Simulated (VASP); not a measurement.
# ZnS: training a machine-learned force field on the fly

ZnS, P6_3mc (no. 186), 24 atoms in the cell. PBE, on-the-fly training of a machine-learned force field; PAW potentials Zn, S (PBE set).

Ensemble: NpT.

## Input

INCAR.step1:
```
GGA = PE
PREC = Normal
ENCUT = 360
EDIFF = 1E-5
NELM = 60
ALGO = Normal
LREAL = Auto
LASPH = T
ISMEAR = 0
SIGMA = 0.05
ISYM = 0
LWAVE = F
LCHARG = F
IBRION = 0
NSW = 2500
POTIM = 2.0
TEBEG = 210
TEEND = 910
MDALGO = 3
ISIF = 3
LANGEVIN_GAMMA = 10 10
LANGEVIN_GAMMA_L = 10
PMASS = 100
RANDOM_SEED = 531402 0 0
ML_LMLFF = T
ML_MODE = train
KPAR = 2
NCORE = 4
```

INCAR.step2:
```
GGA = PE
PREC = Normal
ENCUT = 360
EDIFF = 1E-5
NELM = 60
ALGO = Normal
LREAL = Auto
LASPH = T
ISMEAR = 0
SIGMA = 0.05
ISYM = 0
LWAVE = F
LCHARG = F
ML_LMLFF = T
ML_MODE = refit
KPAR = 2
NCORE = 4
```

KPOINTS:
```
k-points
0
Monkhorst-Pack
  2 1 2
```

POSCAR:
```
ZnS
1.0
    7.6220000000      0.0000000000      0.0000000000
   -5.7165000000      9.9012684414      0.0000000000
    0.0000000000      0.0000000000      6.2340000000
Zn S
12 12
Direct
    0.3333333334      0.1111111111      0.5000000000
    0.3333333334      0.4444444444      0.5000000000
    0.3333333334      0.7777777778      0.5000000000
    0.8333333334      0.1111111111      0.5000000000
    0.8333333333      0.4444444444      0.5000000000
    0.8333333334      0.7777777778      0.5000000000
    0.1666666666      0.2222222222      0.0000000000
    0.1666666667      0.5555555556      0.0000000000
    0.1666666667      0.8888888889      0.0000000000
    0.6666666667      0.2222222222      0.0000000000
    0.6666666667      0.5555555556      0.0000000000
    0.6666666667      0.8888888889      0.0000000000
    0.3333333334      0.1111111111      0.8850000000
    0.3333333334      0.4444444444      0.8850000000
    0.3333333334      0.7777777778      0.8850000000
    0.8333333334      0.1111111111      0.8850000000
    0.8333333333      0.4444444444      0.8850000000
    0.8333333334      0.7777777778      0.8850000000
    0.1666666666      0.2222222222      0.3850000000
    0.1666666667      0.5555555556      0.3850000000
    0.1666666667      0.8888888889      0.3850000000
    0.6666666667      0.2222222222      0.3850000000
    0.6666666667      0.5555555556      0.3850000000
    0.6666666667      0.8888888889      0.3850000000
```

Commands (each step's output is kept before the next begins):
```
cat potpaw_PBE.64/Zn/POTCAR potpaw_PBE.64/S/POTCAR > POTCAR
cp INCAR.step1 INCAR
mpirun -np 8 vasp_std > vasp.out
cp ML_ABN ../ML_AB1
cp ML_FFN ../ML_FFB
cp ML_ABN ML_AB
cp INCAR.step2 INCAR
mpirun -np 8 vasp_std > vasp.out
cp ML_FFN ../ML_FF
```

## Result

- Force error on the training data (eV/Å): 0.0224
- Energy error on the training data (eV/atom): 0.00122
- Steps with first-principles forces: 128
- Steps in all: 2500

Stages of the training:

| From (K) | To (K) | Steps | With first-principles forces | Force error (eV/Å) |
|---|---|---|---|---|
| 210 | 910 | 2500 | 128 | 0.0233 |

The force field was trained in 2500 steps, 128 of them with a first-principles calculation.

VASP 6.6.1 took 910 s on 8 cores (AMD EPYC 9R45 (Zen 5)), a shared host.
